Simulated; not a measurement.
BeSe:

```
Se Be
1.0
     0.00000    2.53500    2.53500
     2.53500    0.00000    2.53500
     2.53500    2.53500    0.00000
Se Be
1 1
Direct
  0.75000 0.75000 0.75000
  0.00000 0.00000 0.00000
```

- Program: an electronic-structure code
- Task: relaxation of cell and atoms
- Functional: HF
- Potentials or basis: built-in PAW
- Cutoff: 420 eV (not typed: the program's choice for these potentials)
- k mesh: 5 × 5 × 5
- Occupations: fermi-dirac, width 0.05 eV
- Spin: no spin polarisation

At the start: volume 16.29 Å³/atom.

Task: How do energy, volume and symmetry change on relaxing?

Result: It ends after 5 steps and the volume is 18.13 Å³/atom (+11.3 %); space group F-43m (No. 216, to 0.05 Å).

The path:
```csv
step,energy change (eV),largest force (eV/Å),volume (Å³)
1,0.0000,0.0000,32.58
2,-0.1042,0.0000,35.67
3,-0.1064,0.0000,36.18
4,-0.1064,0.0000,36.26
5,-0.1078,0.0000,36.26
```

Final structure:
```cif
data_structure
_symmetry_space_group_name_H-M 'P 1'
_symmetry_Int_Tables_number 1
_cell_length_a 3.7152
_cell_length_b 3.7152
_cell_length_c 3.7152
_cell_angle_alpha 60.000
_cell_angle_beta 60.000
_cell_angle_gamma 60.000
_cell_volume 36.26
loop_
_atom_site_label
_atom_site_type_symbol
_atom_site_fract_x
_atom_site_fract_y
_atom_site_fract_z
_atom_site_occupancy
Se1 Se 0.75000 0.75000 0.75000 1
Be1 Be 0.00000 0.00000 0.00000 1
```

Caveat: the k mesh is coarse (spacing up to 0.43 Å⁻¹), so the values aren't converged, least of all with exact exchange; the plane-wave basis is chosen anew once the cell has moved, so the energies of steps on either side of that aren't comparable; the volume moved by +11 % from the deposited cell, more than functionals usually miss; the PAW data sets come from PBE, with cores solved anew for the run's functional, which leaves a small shift of forces and pressure.

Cost: a run of the HF cell relaxation behind this (2 atoms in its input) needed 2.2 min (wall time) on 2 threads of AMD EPYC (Zen 3), with a peak memory of 0.79 GiB. The command was `dft run input.yaml --threads 2 --pin off --max-ram 5632MiB --backend cpu --events-out ev --progress --plain --runs-dir out`. The host was shared, so the time is rough. The program was a development build.
